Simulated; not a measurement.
BaGaGeH: how strain makes field gradients

```yaml
crystal:
  lattice:
    - [4.37580, 0.00000, 0.00000]
    - [-2.18790, 3.78955, 0.00000]
    - [0.00000, 0.00000, 5.26870]
  atoms:
    - { symbol: Ba, position: [0.33333, 0.66667, 0.00000] }
    - { symbol: Ga, position: [0.00000, 0.00000, 0.55060] }
    - { symbol: Ge, position: [0.66667, 0.33333, 0.44630] }
    - { symbol: H, position: [0.00000, 0.00000, 0.88300] }
```

Atoms are numbered in the order listed.

The geometry is COD entry 4124024, unchecked; take it as a test cell.

Method: DFT, PBEsol, all-electron PAW with datasets made for the crystal, scalar-relativistic.

Numerical set-up: a Γ-centred 8×8×6 k mesh, Fermi–Dirac smearing of 0.02 eV, cutoff 360 eV (chosen by the program for this cell), no spin polarisation.

The strain is applied along the Cartesian axes of the cell as listed (the other components stay zero). Fractional coordinates are held (clamped ions).

The columns are Cartesian components of the electric field gradient at the nuclei, in 10²¹ V/m².

Spin–orbit coupling is left out, which moves gradients at and beside heavy atoms by some per cent and at worst by a factor of two.

Only quantities that a quadratic follows smoothly over the whole series are listed; rougher ones are left out.

```
εxx = εyy  Vzz at Ga2  Vzz at Ge3
  -0.0200        3.46       -6.83
  -0.0100        2.83       -7.49
   0.0000        2.21       -8.07
   0.0200        1.04       -9.12
```

Problem. Fit the series and give the gradient–strain slopes.

Solution. Least-squares fits y = p0 + p1 x + p2 x² to the rows give Vzz at Ga2: p1 = -60.5, p2 = 95; Vzz at Ge3: p1 = -57.1, p2 = 250. The slopes p1 are in 10²¹ V/m² per unit strain, for clamped ions.

Problem. One run, at εxx = εyy = 0.0100, is withheld. Predict its row.

Solution. The fits give 1.62, -8.62; the run gave 1.62, -8.59.

Timing: 5 timed runs behind this (inputs of 4 atoms) needed 50 to 76 s of wall time each (median 52 s), on one thread of Arm Neoverse V1 or Arm Neoverse V2. Launch command: `dft run input.yaml --threads 1 --pin off --max-ram 4096MiB --backend cpu --events-out ev --progress --plain --runs-dir out`. The hosts were shared, so the times are rough. The program was a development build.
